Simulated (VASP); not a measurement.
BPO4:

```
P O B
1.0
    -2.16600    2.16600    3.32000
     2.16600   -2.16600    3.32000
     2.16600    2.16600   -3.32000
P O B
1 4 1
Cartesian
  0.0000 0.0000 0.0000
  3.2057 0.5978 -0.8698
  1.5682 1.0397 4.1898
  -1.0397 1.5682 2.4502
  0.5978 1.1263 0.8698
  0.0000 2.1660 1.6600
```

| Quantity | Value |
| --- | --- |
| Program | VASP 6.6.1 |
| Task | relaxation of cell and atoms |
| Functional | PBE |
| Dispersion | TS |
| Potentials or basis | VASP PAW PBE potentials, release 64 (P, O, B) |
| Cutoff | 600 eV |
| k mesh | 9 × 9 × 9 |
| Occupations | fermi-dirac, width 0.05 eV |
| Spin | no spin polarisation |

At the start: pressure 5.4 GPa; volume 10.38 Å³/atom.

Q: How do energy, volume and symmetry change on relaxing?

A: Over 9 steps the energy falls by 16.0 meV/atom and the volume is 10.64 Å³/atom (+2.4 %); space group I-4 (No. 82, to 0.05 Å).

The path:
| step | energy change (eV) | largest force (eV/Å) | pressure (GPa) | volume (Å³) |
| --- | --- | --- | --- | --- |
| 1 | 0.0000 | 1.4309 | 5.45 | 62.30 |
| 2 | 0.1744 | 2.7062 | -2.41 | 65.54 |
| 3 | -0.0865 | 0.3264 | 1.83 | 63.42 |
| 4 | -0.0865 | 0.3049 | 1.90 | 63.40 |
| 5 | -0.0849 | 0.3785 | -3.11 | 64.59 |
| 6 | -0.0933 | 0.1352 | -0.62 | 63.97 |
| 7 | -0.0933 | 0.1295 | -0.36 | 63.92 |
| 8 | -0.0954 | 0.0643 | -0.18 | 63.87 |
| 9 | -0.0961 | 0.0028 | 0.00 | 63.82 |

Final structure:
```xyz
6
Lattice="-2.1833 2.1833 3.3473 2.1833 -2.1833 3.3473 2.1833 2.1833 -3.3473" Properties=species:S:1:pos:R:3 pbc="T T T"
P     0.0000    0.0000    0.0000
O     3.2361    0.6119   -0.8499
O     1.5713    1.0528    4.1972
O    -1.0528    1.5713    2.4974
O     0.6119    1.1305    0.8499
B     0.0000    2.1833    1.6736
```

The VASP run behind this (6 atoms in its input) took 5.4 min of wall time on one MPI rank of Intel Xeon 6975P-C (Granite Rapids). Launch command: `mpirun -np 1 vasp_std > vasp.out`. The host was shared, so the time is rough.
